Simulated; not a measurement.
Band table of ScAg

```yaml
crystal:
  lattice:
    - [3.41200, 0.00000, 0.00000]
    - [0.00000, 3.41200, 0.00000]
    - [0.00000, 0.00000, 3.41200]
  atoms:
    - { symbol: Sc, position: [0.50000, 0.50000, 0.50000] }
    - { symbol: Ag, position: [0.00000, 0.00000, 0.00000] }
```

The base volume is that of a database entry, so it needn't be at zero pressure; the structure needn't be the stable phase, at rest or compressed.

Level of theory: DFT with PBEsol, scalar-relativistic, in the program; a Γ-centred 11×11×11 k mesh, Fermi–Dirac smearing of 0.05 eV, no spin polarisation. PAW: frozen-core files, cutoff 420 eV.

This run: the series' base cell.

The PAW files were made under PBE.

Path points, in fractions of the reciprocal vectors: Γ (0.000, 0.000, 0.000), X (0.000, 0.500, 0.000), M (0.500, 0.500, 0.000), R (0.500, 0.500, 0.500). The distance column jumps between branches of the path. Levels in eV from the Fermi level; bands 9 to 17, counted from the lowest band of the run. The gap is zero, the pressure -2.31 GPa.

```
# k(1/Å) point b9 b10 b11 b12 b13 b14 b15 b16 b17
0.000 Γ -6.89 -5.71 -5.71 -4.69 -4.69 -4.69 0.52 0.52 2.66
0.153 - -6.78 -5.69 -5.67 -4.71 -4.71 -4.69 0.49 0.51 2.49
0.307 - -6.48 -5.64 -5.53 -4.75 -4.75 -4.66 0.41 0.45 2.11
0.460 - -6.04 -5.56 -5.28 -4.81 -4.81 -4.63 0.12 0.29 1.71
0.614 - -5.66 -5.47 -4.86 -4.86 -4.77 -4.60 -0.63 0.17 1.37
0.767 - -5.46 -5.41 -4.90 -4.90 -4.58 -3.97 -1.67 0.08 1.16
0.921 X -5.40 -5.38 -4.91 -4.91 -4.57 -3.25 -2.47 0.05 1.08
1.074 - -5.40 -5.32 -5.02 -4.93 -4.61 -3.06 -2.47 0.13 1.07
1.228 - -5.42 -5.24 -5.10 -4.96 -4.72 -2.58 -2.47 0.35 1.02
1.381 - -5.48 -5.46 -5.01 -4.86 -4.79 -2.41 -1.92 0.65 0.87
1.535 - -5.67 -5.50 -5.06 -4.99 -4.47 -2.25 -1.17 0.58 0.90
1.688 - -5.79 -5.52 -5.10 -5.08 -4.24 -1.98 -0.43 0.19 0.95
1.841 M -5.83 -5.53 -5.11 -5.11 -4.16 -1.82 -0.03 -0.03 0.86
2.059 - -5.75 -5.52 -5.09 -5.05 -4.31 -2.26 -0.32 0.07 1.02
2.276 - -5.59 -5.47 -5.01 -4.91 -4.66 -3.40 -0.26 0.25 0.98
2.493 - -5.64 -5.36 -5.07 -4.90 -4.76 -4.50 0.14 0.39 0.98
2.710 - -6.12 -5.52 -5.41 -4.80 -4.79 -4.69 0.38 0.47 1.54
2.927 - -6.68 -5.66 -5.64 -4.72 -4.72 -4.68 0.48 0.51 2.31
3.144 Γ -6.89 -5.71 -5.71 -4.69 -4.69 -4.69 0.52 0.52 2.66
3.409 - -6.58 -5.62 -5.62 -4.74 -4.74 -4.68 0.49 0.49 2.10
3.675 - -5.77 -5.36 -5.36 -4.87 -4.87 -4.68 0.47 0.47 1.38
3.941 - -5.31 -5.09 -5.09 -4.98 -4.98 -4.10 0.35 0.35 1.50
4.207 - -5.43 -5.25 -5.25 -4.63 -4.63 -2.84 -0.28 -0.28 2.06
4.473 - -5.44 -5.37 -5.37 -4.29 -4.29 -1.74 -0.96 -0.96 2.80
4.738 R -5.41 -5.41 -5.41 -4.14 -4.14 -1.26 -1.26 -1.26 3.18
4.955 - -5.44 -5.39 -5.37 -4.29 -4.20 -1.52 -1.16 -1.02 2.81
5.172 - -5.49 -5.32 -5.26 -4.62 -4.40 -1.99 -1.06 -0.45 2.08
5.389 - -5.48 -5.21 -5.07 -4.94 -4.72 -2.32 -1.37 0.18 1.32
5.607 - -5.33 -5.19 -5.08 -5.06 -4.85 -2.45 -2.13 0.66 0.68
5.824 - -5.33 -5.31 -5.08 -4.96 -4.65 -2.90 -2.47 0.21 0.99
6.041 X -5.40 -5.38 -4.91 -4.91 -4.57 -3.25 -2.47 0.05 1.08
7.343 R -5.41 -5.41 -5.41 -4.14 -4.14 -1.26 -1.26 -1.26 3.18
7.496 - -5.44 -5.39 -5.39 -4.25 -4.14 -1.33 -1.21 -1.21 2.92
7.650 - -5.51 -5.34 -5.34 -4.54 -4.14 -1.48 -1.04 -1.04 2.35
7.803 - -5.62 -5.27 -5.27 -4.90 -4.15 -1.62 -0.78 -0.78 1.74
7.957 - -5.72 -5.23 -5.19 -5.19 -4.16 -1.73 -0.47 -0.47 1.26
8.110 - -5.80 -5.46 -5.14 -5.14 -4.16 -1.79 -0.17 -0.17 0.96
8.263 M -5.83 -5.53 -5.11 -5.11 -4.16 -1.82 -0.03 -0.03 0.86
```

The run behind this (2 atoms in its input) took 3.2 s on one thread of Intel Xeon Platinum 8488C (Sapphire Rapids), with a peak memory of 0.39 GiB. The command was `dft run input.yaml --threads 1 --pin off --max-ram 2048MiB --backend cpu --events-out ev --progress --plain --runs-dir out`. The host was shared with other jobs. The program was a development build.
